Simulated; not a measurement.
B5W2:

```
W B
1.0
     1.50550    0.86920    6.97667
    -1.50550    0.86920    6.97667
     0.00000   -1.73840    6.97667
W B
2 5
Direct
  0.92500 0.92500 0.92500
  0.07500 0.07500 0.07500
  0.50000 0.50000 0.50000
  0.66700 0.66700 0.66700
  0.33300 0.33300 0.33300
  0.81400 0.81400 0.81400
  0.18600 0.18600 0.18600
```

Base run:

* Program: an electronic-structure code
* Functional: BLYP
* Potentials or basis: built-in PAW
* Cutoff: 420 eV (not typed: the program's choice for these potentials)
* k mesh: 10 × 10 × 10
* Occupations: fermi-dirac, width 0.05 eV
* Spin: no spin polarisation

Its results: band gap on the k mesh none (metal or under the smearing width); pressure 38.4 GPa; largest force 0.532 eV/Å.

Task: After a change of settings the same cell gave: band gap on the k mesh none (metal or under the smearing width); pressure 31.8 GPa; largest force 0.510 eV/Å. Which change was it?
A. functional from BLYP to RPBE
B. functional from BLYP to revPBE
C. functional from BLYP to r2SCAN; cutoff from 420 eV (not typed: the program's choice for these potentials) to 500 eV (not typed: the program's choice for these potentials)
D. functional from BLYP to PBEsol

Result: B.

Caveats: the pressure on the cell as given is tens of GPa; spin-orbit coupling is left out, which moves the levels of the heavy elements; the PAW data sets come from PBE, with cores solved anew for the run's functional, which leaves a small shift of forces and pressure.

Runs at the PBE level aren't shown here.

Run times: 6 timed runs behind this (inputs of 7 atoms) took 4.2 to 9.1 s of wall time each (median 4.9 s), on 4 threads of Arm Neoverse V2. Among them: RPBE band structure, 4.2 s; PBEsol band structure, 4.4 s; BLYP band structure, 4.7 s; revPBE band structure, 5.5 s; r2SCAN band structure, 9.1 s. This isn't a like-for-like benchmark. The hosts were shared with other jobs. The program was a development build.
